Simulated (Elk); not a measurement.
# Ge: interstitial charge against volume per atom

Results calculated with Elk 11.2.3 patched, not measured. All-electron APW+lo DFT of a crystal at fixed atoms; charges and moments inside the muffin-tin spheres and between them, moments signed along the start.

Cell of the first row (space group Imma, No. 74):
```
CELL_PARAMETERS angstrom
-2.44490 2.59670 1.40760
2.44490 -2.59670 1.40760
2.44490 2.59670 -1.40760
ATOMIC_POSITIONS crystal
Ge 0.68594 0.93594 0.75000
Ge 0.31406 0.06406 0.25000
```

Settings of every row: method all-electron APW+lo; functional PBE; relativity scalar; k mesh 11x11x11; filling fermi-dirac; smearing width 0.0544 eV; radius times cutoff 8; density cutoff 16 1/bohr; wave l max 10; potential l max 7; inner l max 3; radial mesh scale 2; empty states per atom 8; radial step 4; loop limit 120; point nuclei yes; added local orbitals none.

Atom:
```csv
element,start moment (sign of the seed field),sphere radius (Å)
Ge,0,1.233
Ge,0,1.233
```

Limits: the cell comes from a prototype or a list of computed structures and needn't be the stable phase.

```csv
row,volume per atom (Å³),interstitial charge (electrons)
1,17.874,3.3213
2,18.254,3.3626
3,18.634,3.4013
4,18.824,3.4197
5,19.014,3.4375
6,19.205,3.4548
7,19.395,3.4714
8,19.585,3.4876
9,19.775,?
10,20.155,3.5330
```

Question: what interstitial charge should row 9 give?

Worked fit of interstitial charge. Take t = volume per atom − 19, in Å³. The shown rows have t = -1.126, -0.746, -0.366, -0.176, 0.014, 0.205, 0.395, 0.585, 1.155. Least squares give interstitial charge = 3.43617 + 0.092883 × t − 0.007961 × t² electrons; a straight line predicts inner rows, each left out in turn, worse (root mean square 0.0028 against 0.00019 electrons). The rows lie off it by -0.0002, 0.0002, 0.0002, 0.0001, 0.0000, -0.0001, -0.0002, -0.0002, 0.0002. The withheld row has t = 0.775, so the fit gives 3.43617 + 0.092883 × (0.775) − 0.007961 × (0.775)² = 3.5034 electrons.

The calculation gave 3.5032 electrons. The fit lies 0.0002 electrons (0.094 % of the column's range) above it; its largest miss of a shown row is 0.0002 electrons.

Timing: 10 timed runs behind this (inputs of 2 atoms) needed 1.8 to 2.7 min of wall time each (median 2.6 min), on one thread of Arm Neoverse N1 or Arm Neoverse V2 (where recorded). Launch command: `OMP_NUM_THREADS=1 elk`. Some hosts were shared with other jobs.
